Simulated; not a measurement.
Input of a run:

File input.yaml:

```yaml
crystal:
  lattice:
    - [0.0, 2.09130951, 2.09130951]
    - [2.09130951, 0.0, 2.09130951]
    - [2.09130951, 2.09130951, 0.0]
  atoms:
    - { symbol: Ni, position: [0.0, 0.0, 0.0], spin: 4.0 }
    - { symbol: O, position: [0.5, 0.5, 0.5] }
hamiltonian:
  xc: lda
  pseudopotentials: { kind: paw }
  hubbard: { sites: [{ species: Ni, l: d, u_eff: 8.0 }] }
magnetization:
  spin_polarized: true
  initial_magnetization: 4.0
  spin_locking: { lock_magnetization: hard }
kpoints:
  mp_grid: { grid: [8, 8, 8] }
scf:
  occupations: { method: gaussian, width: 0.05 }
output:
  forces: true
  stress: true
  eigenvalues: true
  write_density: true
  write_potential: true
  elf: true
  volumetric_format: npy
```

Potentials or basis: built-in PAW.

Launch:

```bash
$ dft run input.yaml --threads 2 --pin off --max-ram 5632MiB --backend cpu --events-out ev --progress --plain --runs-dir out
```

Q: Predict the pressure.

A: 70.3 GPa.

Eigenvalues of the final occupation matrices:
```
  site  spin  trace               eigenvalues
site 1     1   5.00  1.00 1.00 1.00 1.00 1.00
site 1     2   2.91  0.04 0.14 0.75 0.99 0.99
```

Caveat: the magnetic or orbital state may not be the lowest; the pressure on the cell as given is tens of GPa; the pressure holds a Pulay correction of +1.0 GPa for the finite cutoff; the total moment is fixed, so each spin has its own Fermi level; a cell with one magnetic atom can't hold antiferromagnetic order, which such compounds often take; the PAW data sets come from PBE, with cores solved anew for the run's functional, which leaves a small shift of forces and pressure; the thresholds are loose for stress. The state reached can hang on the start; a lower one may exist.

Time and hardware: the LDA+U single point behind this (2 atoms in its input) took 31 s of wall time on 2 threads of Arm Neoverse V2, with a peak memory of 0.75 GiB. The host was shared, and the program was a development build.
